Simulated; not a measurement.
The system is SnS.

```
Sn S
1.0
     0.00000    3.26514    3.26514
     3.26514    0.00000    3.26514
     3.26514    3.26514    0.00000
Sn S
1 1
Cartesian
  0.0000 0.0000 0.0000
  1.6326 1.6326 1.6326
```

Measurements of this composition are mostly on another form, of space group No. 62.

| Property | Result |
| --- | --- |
| Program | unnamed code |
| Task | relaxation of cell and atoms |
| Functional | PBEsol |
| Potentials or basis | all-electron LAPW, scalar-relativistic |
| Basis error allowed | 0.001 eV/atom |
| k mesh | 7 × 7 × 7 |
| Occupations | fermi-dirac, width 0.05 eV |
| Spin | no spin polarisation |

At the start: volume 34.81 Å³/atom.

Task: How do energy, volume and symmetry change on relaxing?

Result: Over 4 steps the energy falls by 10.3 meV/atom and the volume is 33.04 Å³/atom (-5.1 %); space group F-43m (No. 216, to 0.05 Å).

Step by step:
```
step  energy change (eV)  largest force (eV/Å)  volume (Å³)
   1              0.0000                0.0000        69.62
   2             -0.0195                0.0000        65.28
   3             -0.0205                0.0000        66.08
   4             -0.0205                0.0000        66.08
```

Final structure:
```
CELL_PARAMETERS angstrom
0.00000 3.20885 3.20885
3.20885 0.00000 3.20885
3.20885 3.20885 0.00000
ATOMIC_POSITIONS crystal
Sn 0.00000 0.00000 0.00000
S 0.25000 0.25000 0.25000
```

Cost: the PBEsol cell relaxation behind this (2 atoms in its input) took 20 s on one thread of Arm Neoverse V2, with a peak memory of 0.27 GiB. Launch command: `dft run input.yaml --threads 1 --pin off --max-ram 3072MiB --backend cpu --events-out ev --progress --plain --runs-dir out`. The host was shared, and the program was a development build.
